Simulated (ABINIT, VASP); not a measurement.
## PbO: equilibrium volume by level of theory

```yaml
crystal:
  lattice:
    - [3.99000, 0.00000, 0.00000]
    - [0.00000, 3.99000, 0.00000]
    - [0.00000, 0.00000, 5.01000]
  atoms:
    - { symbol: Pb, position: [0.50000, 0.00000, 0.76000] }
    - { symbol: Pb, position: [0.00000, 0.50000, 0.24000] }
    - { symbol: O, position: [0.50000, 0.50000, 0.00000] }
    - { symbol: O, position: [0.00000, 0.00000, 0.00000] }
```

| rung | level | program and potentials | cutoff (eV) | k mesh | smearing | spin | equilibrium volume (Å³/atom) | notes |
| --- | --- | --- | --- | --- | --- | --- | --- | --- |
| LDA | LDA | ABINIT, JTH PAW LDA v2.0 | 626 | 6 × 6 × 5 | fermi-dirac 0.05 | off | 19.05 | - |
| LDA | LDA | ABINIT, PseudoDojo NC SR LDA v0.4.1 standard | 1143 | 5 × 5 × 4 | fermi-dirac 0.05 | off | 19.05 | - |
| LDA | LDA | VASP, LDA PAW files O, Pb_d, 600 eV | 600 | 6 × 6 × 6 | gaussian 0.02 | off | (a) | - |
| GGA + dispersion | PBE+D2 | VASP, PBE PAW files O_s, Pb_d, 480 eV | 480 | 5 × 5 × 5 | gaussian 0.05 | SOC, no magnetisation | 20.96 | - |
| GGA + dispersion | PBE+D3(BJ) | VASP, PBE PAW files O, Pb_d, 600 eV | 600 | 6 × 6 × 6 | gaussian 0.02 | off | (b) | - |
| GGA | PBEsol | ABINIT, JTH PAW PBE v2.0 | 626 | 5 × 5 × 4 | fermi-dirac 0.05 | off | 20.28 | potentials made for PBE |
| meta-GGA | r2SCAN | VASP, PBE PAW files O, Pb_d, 600 eV | 600 | 6 × 6 × 6 | gaussian 0.02 | off | 21.07 | potentials made for PBE |

Task: relaxation of cell and atoms. Smearing widths are in eV. Meshes differ between rows, which moves values too. Meshes are those of the run's cell of 4 atoms unless a note names another. Relaxations start from the cell shown or near it and stop with a little pressure left. Runs on faulty files, with rough fits or with known faults for this quantity aren't shown.

**Question.** Estimate the values left out from the other rows.

**Answer.** (a) 18.94 Å³/atom; (b) 20.29 Å³/atom.

Wall times: PBEsol cell relaxation in ABINIT, 11 min on one thread; LDA cell relaxation in ABINIT (2 runs), 13 to 23 min each on one thread. They ran on various AMD EPYC and Intel Xeon processors. The hosts were shared with other jobs.
